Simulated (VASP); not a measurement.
Slab: MoSe2, a slab with vacuum.

```xyz
12
Lattice="3.2708 0.0000 0.0000 -1.6354 2.8326 0.0000 0.0000 0.0000 34.9136" Properties=species:S:1:pos:R:3 pbc="T T T"
Mo    1.6354    0.9442   31.6178
Mo    1.6354    0.9442    9.8470
Mo    0.0000    1.8884   25.0666
Mo    0.0000    1.8884    3.2958
Se    0.0000    1.8884   33.2842
Se    0.0000    1.8884   11.5110
Se    1.6354    0.9442   26.7334
Se    1.6354    0.9442    4.9623
Se    0.0000    1.8884   29.9514
Se    0.0000    1.8884    8.1803
Se    1.6354    0.9442   23.4026
Se    1.6354    0.9442    1.6294
```

Base run:

| Property | Result |
| --- | --- |
| Program | VASP 6.6.1 |
| Functional | PBEsol |
| Potentials or basis | VASP PAW PBE potentials, release 64 (Mo_sv, Se) |
| Cutoff | 900 eV |
| k mesh | 9 × 9 × 1 |
| Occupations | gaussian, width 0.02 eV |
| Spin | no spin polarisation |

Its results: band gap on the k mesh 1.10 eV, indirect (least direct gap 1.51 eV); largest force 0.005 eV/Å.

Task: The run is repeated on the same cell with these changes: cutoff from 900 eV to 520 eV; k mesh from 9 × 9 × 1 to 12 × 12 × 1. What comes out?

Result: Band gap on the k mesh 1.03 eV, indirect (least direct gap 1.51 eV); largest force 0.007 eV/Å.

Caveats: the PAW data sets were made with another functional, which shifts forces and pressure a little.

A k mesh can miss the band edges.

Run times: of two timed runs behind this (PBEsol single point; inputs of 12 atoms), the shorter took 12 min of wall time and the longer 22 min, on one MPI rank of Intel Xeon 6975P-C (Granite Rapids). Launch command: `mpirun -np 1 vasp_std > vasp.out`. The hosts were shared with other jobs.
